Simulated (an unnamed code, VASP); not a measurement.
# Two plane-wave programs on MgTe

File INCAR:

```
SYSTEM = MgTe
PREC = Accurate ; ENCUT = 520
EDIFF = 1E-6 ; ISMEAR = 0
SIGMA = 0.05 ; LREAL = .False.
LASPH = .True. ; NELM = 100
ALGO = Fast ; ISIF = 2
LWAVE = .False. ; LCHARG = .False.
GGA = PS ; NBANDS = 11
```

KPOINTS

```
regular mesh
0
Gamma
  10 10 10
  0 0 0
```

POSCAR

```
MgTe
1.0
    0.0000000000      3.1953248615      2.9723952200
    3.1953248615      0.0000000000      2.9723952200
    3.1953248615      3.1953248615      0.0000000000
Mg Te
1 1
Direct
    0.0000000000      0.0000000000      0.0000000000
    0.5000000000      0.5000000000      0.5000000000
```

Input for the unnamed code:

```yaml
crystal:
  lattice:
    - [0.0, 3.1953248615, 2.97239522]
    - [3.1953248615, 0.0, 2.97239522]
    - [3.1953248615, 3.1953248615, 0.0]
  atoms:
    - { symbol: Mg, position: [0.0, 0.0, 0.0] }
    - { symbol: Te, position: [0.5, 0.5, 0.5] }
basis:
  ecutwfc: 420
kpoints:
  mp_grid: { grid: [10, 10, 10] }
hamiltonian:
  xc: pbesol
scf:
  occupations: { method: gaussian, width: 0.05 }
output:
  forces: true
  stress: true
  eigenvalues: true
```

Change from the starting cell: strain +0.0750 x Voigt [1, 1, 0, 0, 0, 0], atoms carried along.

Alike in both runs: task single point; functional PBEsol; k mesh 10 × 10 × 10; occupations gaussian, width 0.05 eV; no spin polarisation.

|  | VASP | unnamed code |
| --- | --- | --- |
| version | VASP 6.6.1 | unnamed code |
| potentials or method | VASP PAW PBE potentials, release 64 (Mg, Te) | scalar-relativistic, plane waves, PAW |
| plane-wave cutoff (eV) | 520 | 420 |
| valence electrons in the cell | 8 | 26 |

|  | VASP | unnamed code | unnamed code less VASP |
| --- | --- | --- | --- |
| gap on the k mesh at the Fermi level (eV) | 0.07 | 0.09 | +0.018 |
| least direct gap on the mesh (eV) | 1.20 | 1.20 | +0.005 |
| pressure (GPa) | -5.5 | -5.4 | +0.02 |
| largest component of the traceless stress (GPa) | 1.47 | 1.46 | -0.003 |

The two sets of potentials don't hold the same shells in valence.

Caveats: the PAW data sets were made with another functional, which shifts forces and pressure a little (VASP); spin-orbit coupling is left out, which moves the levels of the heavy elements. A k mesh can miss the band edges.
